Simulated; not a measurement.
Runs of the program on LiH. Symmetry: Fm-3m, No. 225, cubic system. Conventional cell: a = 4.074 Å, b = 4.074 Å, c = 4.074 Å, α = 90.00°, β = 90.00°, γ = 90.00°. Around Li (site symmetry m-3m) lie 6 H at 2.04 Å. H (site symmetry m-3m) has 6 Li at 2.04 Å as nearest neighbours.

```tsv
task	level	potentials or basis	k mesh	cutoff (eV)	basis error allowed	gap on the mesh (eV)	pressure (GPa)	V0 of scaled cells (Å³/atom)	B0 (GPa)
single point	PBE0	all-electron PAW datasets made for the crystal	8 × 8 × 8	220	-	4.69	-	-	-
single point	PBE	all-electron LAPW, scalar-relativistic	11 × 11 × 11	176	0.001 eV/atom	(d)	-1.7	-	-
band structure	PBEsol	all-electron LAPW, scalar-relativistic	11 × 11 × 11	175	0.001 eV/atom	2.98	-2.3	-	-
single point	HSE06	all-electron PAW datasets made for the crystal	8 × 8 × 8	220	-	4.00	-	-	-
band structure	r2SCAN	all-electron LAPW, scalar-relativistic	11 × 11 × 11	176	0.001 eV/atom	3.85	-1.7	-	-
equation of state	PBE	all-electron LAPW, scalar-relativistic	11 × 11 × 11	-	0.0005 eV/atom	-	-	8.04	36
single point	PBE	all-electron PAW datasets made for the crystal	8 × 8 × 8	200	-	(b)	-1.7	-	-
band structure	LDA	all-electron LAPW, scalar-relativistic	11 × 11 × 11	174	0.001 eV/atom	(a)	-4.1	-	-
equation of state	r2SCAN	all-electron LAPW, scalar-relativistic	11 × 11 × 11	-	0.001 eV/atom	-	-	(c)	36
```

Alike in all rows: no spin polarisation; cell as given; smearing fermi-dirac 0.05 eV.

Task: Fill in the values left out.

Result: (a) 2.85; (b) 3.02; (c) 8.03; (d) 3.20.

Caveats: the mesh misses the band edges, which the band path finds closer together (some runs); the program warned that the printed levels may be off, so bands, gaps and densities of states are rough (some runs); an odd mesh through Γ misses points on the zone boundary, where band edges often lie (some runs).

Not every run made on this cell is shown here.

Run times: 9 timed runs behind this (inputs of 2 atoms) needed 0.72 to 43 s of wall time each (median 3.4 s), on one thread of AMD EPYC 9R45 (Zen 5) or Arm Neoverse V1. Of these: PBE single point (2 runs), 0.72 to 1.6 s each; LDA band structure, 2.5 s; r2SCAN band structure, 3.4 s; PBE equation of state, 5.1 s; PBE0 single point, 43 s; HSE06 single point, 43 s. This isn't a like-for-like benchmark. The hosts were shared with other jobs. The program was a development build.
